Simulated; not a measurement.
Band alignment of van der Waals layers

Plane-wave DFT, PBE (D3 dispersion in the geometry where needed), scalar-relativistic PAW potentials, cutoff 420 eV, no spin-orbit coupling; no spin polarisation. Each layer was relaxed alone in vacuum; layers built from a prototype may never have been made or may have a lower form. Levels count down from the vacuum level.

```tsv
layer	valence top (eV)	conduction bottom (eV)
HfS₂ (P-3m1 as a slab, built from a prototype)	6.34	5.13
NiO₂ (P-3m1 as a slab)	8.11	6.79
SnSe₂ (P-3m1 as a slab)	5.96	5.19
InSe (P-6m2 as a slab)	5.99	4.36
```

**Question.** Line the vacuum levels up. What type is each pair, where do electrons and holes collect, and what gap is left across the pair?

**Answer.**
| pair | type | electrons | holes | highest valence top to lowest conduction bottom (eV) |
| --- | --- | --- | --- | --- |
| HfS₂ / NiO₂ | III (broken) | NiO₂ | HfS₂ | -0.45 |
| HfS₂ / SnSe₂ | I (straddling), close call | SnSe₂ | SnSe₂ | 0.77 |
| HfS₂ / InSe | II (staggered) | HfS₂ | InSe | 0.86 |
| NiO₂ / SnSe₂ | III (broken) | NiO₂ | SnSe₂ | -0.83 |
| NiO₂ / InSe | III (broken) | NiO₂ | InSe | -0.80 |
| SnSe₂ / InSe | I (straddling), close call | SnSe₂ | SnSe₂ | 0.77 |

Electrons fall to the conduction band that lies deepest under vacuum, holes rise to the shallowest valence band. Type II parts the carriers (detectors, tunnel transistors once the gap left is small), type I gathers them (emitters), and in type III charge moves over until a dipole builds up, so the rule fails there. It holds best for weak coupling; no stack was computed, and quasiparticle corrections widen the gap of a free layer by about 1 eV or more. That can turn type III into II. A close call has an offset or a gap across the pair under 0.1 eV in size, or puts a carrier in the layer whose edges move out most (as a rule the one with the wider gap) by a margin that the corrections can undo; such pairs can change type.

Spin-orbit coupling, left out, can lift the valence top by a tenth of an eV or more in selenides, tellurides and layers of other heavy elements.

Cost: about 5 core-minutes for the runs cited, on AMD EPYC 7R43 (Zen 3), Intel Xeon 6975P-C (Granite Rapids), Arm Neoverse V1 (shared hosts).